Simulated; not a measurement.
**PbS: the effect of functional**

The system is PbS.

```
Pb S
1.0
     4.11678    0.00000    0.00000
    -2.05839    3.56524    0.00000
     0.00000    0.00000    3.81325
Pb S
1 1
Cartesian
  0.0000 0.0000 0.0000
  2.0584 1.1884 1.9066
```

Measurements of this composition are mostly on another form, of space group No. 225.

The cell isn't the ideal one: volume scaled by 1.02.

Alike in all runs:

```yaml
Program: an electronic-structure code
Task: single point
Potentials_or_basis: all-electron LAPW, scalar-relativistic
Cutoff: 168 eV (chosen from the basis error)
Basis_error_allowed: 0.001 eV/atom
k_mesh: 8 × 8 × 7
Occupations: fermi-dirac, width 0.05 eV
Spin: no spin polarisation
```

**Question.** One run gave: gap on the mesh 0.41 eV; pressure -1.9 GPa. Which functional did it use?
A. r2SCAN
B. PBEsol
C. LDA

**Answer.** A.

```csv
functional,gap on the mesh (eV),pressure (GPa)
LDA,0.17,-5.1
PBEsol,0.20,-3.6
r2SCAN,0.41,-1.9
```

Caveats: spin-orbit coupling is left out, which as a rule narrows the gap of such compounds by several tenths of an eV; an odd mesh through Γ misses points on the zone boundary, where band edges often lie.

Runs at the PBE level aren't shown here.

Wall time of the runs with 2 atoms in the input: LDA single point, 14 s; PBEsol single point, 15 s; r2SCAN single point, 19 s. They ran on one thread of Intel Xeon at 2.7 GHz. This isn't a like-for-like benchmark. The hosts were shared with other jobs. The program was a development build.
